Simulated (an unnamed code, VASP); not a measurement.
## CuO in VASP and in the unnamed code

Contents of INCAR:

```
SYSTEM = CuO
ALGO = Normal ; EDIFF = 1E-6
ENCUT = 520 ; GGA = PS
ISIF = 2 ; ISMEAR = -1
LASPH = .TRUE. ; LCHARG = .FALSE.
LREAL = .FALSE. ; LWAVE = .FALSE.
NBANDS = 25 ; NELM = 80
PREC = Accurate ; SIGMA = 0.05
```

Contents of KPOINTS:

```
k-points
0
G
  8 8 5
  0 0 0
```

The input POSCAR:

```
CuO
1.0
    1.9113292800     -2.0674080000      0.0000000000
    1.9113292800      2.0674080000      0.0000000000
    0.0000000000      0.0000000000      5.1559280000
Cu O
2 2
Direct
    0.5000000000      0.0000000000      0.0000000000
    0.0000000000      0.5000000000      0.5000000000
    0.5000000000      0.5000000000      0.2500000000
    0.5000000000      0.5000000000      0.7500000000
```

The input input.yaml:

```yaml
crystal:
  lattice:
    - [1.91132928, -2.067408, 0.0]
    - [1.91132928, 2.067408, 0.0]
    - [0.0, 0.0, 5.155928]
  atoms:
    - { symbol: Cu, position: [0.5, 0.0, 0.0] }
    - { symbol: Cu, position: [0.0, 0.5, 0.5] }
    - { symbol: O, position: [0.5, 0.5, 0.25] }
    - { symbol: O, position: [0.5, 0.5, 0.75] }
hamiltonian:
  xc: pbesol
  pseudopotentials: { kind: paw }
kpoints:
  mp_grid: { grid: [8, 8, 5] }
  band_path:
    path:
      - [[0.0, 0.0, 0.0], [0.463677429, 0.463677429, 0.0], [0.0, 0.5, 0.0], [0.0, 0.5, 0.5], [0.463677429, 0.463677429, 0.5], [0.0, 0.0, 0.5], [0.0, 0.0, 0.0], [-0.5, 0.5, 0.0], [-0.463677429, 0.536322571, 0.0], [-0.463677429, 0.536322571, 0.5], [-0.5, 0.5, 0.5], [-0.5, 0.5, 0.0]]
      - [[0.0, 0.0, 0.5], [-0.5, 0.5, 0.5]]
    npoints: 14
scf:
  occupations: { method: fermi_dirac, width: 0.05 }
  n_extra_bands: 10
output:
  forces: true
  stress: true
  eigenvalues: true
  fatbands: true
```

Measurements of this composition are mostly on another form, of space group No. 15.

Alike in both runs: functional PBEsol; k mesh 8 × 8 × 5; occupations fermi-dirac, width 0.05 eV; no spin polarisation.

```csv
,VASP,unnamed code
version,VASP 6.6.1,unnamed code
potentials or method,"VASP PAW PBE potentials, release 64 (Cu, O)",unnamed-code PAW
plane-wave cutoff (eV),520,420
valence electrons in the cell,34,50
task,single point,band structure
```

```csv
,VASP,unnamed code,unnamed code less VASP
gap on the k mesh at the Fermi level (eV),none,none,-
pressure (GPa),7.0,6.2,-0.84
largest component of the traceless stress (GPa),1.76,2.15,+0.392
```

A gap of «none» marks a metal or a gap that the smearing closes. The functional is the same, so the differences come from potentials, cutoffs and numerics. The two sets of potentials don't hold the same shells in valence.

Caveats: the run has no spin polarisation; semilocal functionals often make such compounds metallic where correlation or magnetic order opens a gap, which also shifts bond lengths; the PAW data sets were made with another functional, which shifts forces and pressure a little (VASP); the pressure holds a Pulay correction of +0.7 GPa for the finite cutoff (unnamed code); the PAW data sets come from PBE, with cores solved anew for the run's functional, which leaves a small shift of forces and pressure (unnamed code).

Time and hardware:

|  | VASP | unnamed code |
| --- | --- | --- |
| wall time | not given | 19 s |
| run on | 1 core | 2 threads |
| processor | AMD EPYC 9R45 (Zen 5) | Intel Xeon at 2.5 GHz (Skylake/Cascade Lake) |
| launch command | `mpirun -np 1 vasp_std > vasp.out` | `dft run input.yaml --threads 2 --pin off --max-ram 5632MiB --backend cpu --events-out ev --progress --plain --runs-dir out` |

Each run was timed once on a shared host, so it is rough. A run may also have computed things that aren't shown. The unnamed code was a development build.
